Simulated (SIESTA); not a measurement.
The system is TaTiAlC.

```
Ta Ti Al C
1.0
     3.08782    0.00000    0.00000
    -1.54391    2.67413    0.00000
     0.00000    0.00000   13.83835
Ta Ti Al C
2 2 2 2
Cartesian
  1.5439 0.8914 8.1708
  0.0000 1.7828 5.6676
  0.0000 1.7828 1.1460
  1.5439 0.8914 12.6923
  1.5439 0.8914 3.3986
  0.0000 1.7828 10.4397
  0.0000 0.0000 0.0000
  0.0000 0.0000 6.9192
```

The cell comes from a database or a generator and needn't be the stable form of this composition.

```yaml
Program: SIESTA 5.4.2
Task: single point
Functional: PBEsol
Potentials_or_basis: PseudoDojo 0.4 standard (PBEsol files)
Basis: DZP (energy shift 0.003 Ry; two zetas on semicore shells)
Grid_cutoff: 800 Ry
Energy_shift: 0.003 Ry
k_mesh: 10 × 10 × 2
Occupations: fermi-dirac, width 0.05 eV
Spin: no spin polarisation
```

On this cell: pressure -4.4 GPa; largest force 0.219 eV/Å; band gap on the k mesh none (metal or under the smearing width).

The same run follows on a disturbed copy (atoms moved at random, drawn with an rms of 0.05 Å):

```xyz
8
Lattice="3.0878 0.0000 0.0000 -1.5439 2.6741 0.0000 0.0000 0.0000 13.8384" Properties=species:S:1:pos:R:3 pbc="T T T"
Ta    1.5362    0.8795    8.1504
Ta   -0.0474    1.7470    5.6068
Ti    0.0365    1.8145    1.1084
Ti    1.5313    0.8899   12.6483
Al    1.5487    0.9108    3.3985
Al    0.0326    1.7081   10.4368
C     0.0106   -0.0060   -0.0158
C    -0.0290    0.0213    6.8987
```

Question: What changes?

Answer: The energy (extrapolated to zero smearing) moves by +10.7 meV/atom; pressure -4.9 GPa; largest force 1.130 eV/Å; band gap on the k mesh none (metal or under the smearing width).

Forces in eV/Å, atoms in the order of the input:
```
Ta  -0.163  0.251 -0.207
Ta   0.252  0.610  0.918
Ti  -0.349 -0.374  0.005
Ti   0.306 -0.069  0.565
Al  -0.051 -0.060 -0.370
Al  -0.136  0.188 -0.331
C    0.044  0.310 -0.298
C    0.095 -0.856 -0.280
```

Stress tensor (GPa, compression positive):
```
-4.94 -0.17 -0.86
-0.17 -5.53 -0.58
-0.86 -0.58 -4.14
```

Caveats: short orbitals over semicore shells can move pressures by several GPa; the basis of atomic orbitals isn't converged, which shifts pressures, moduli and gaps.

Of two timed runs behind this (PBEsol single point; inputs of 8 atoms), the shorter needed 6.4 min of wall time and the longer 6.9 min, on one thread of Arm Neoverse V2. Launch command of the longer: `siesta TaTiAlC.fdf > TaTiAlC.out 2>&1`. The hosts were shared, so the times are rough.
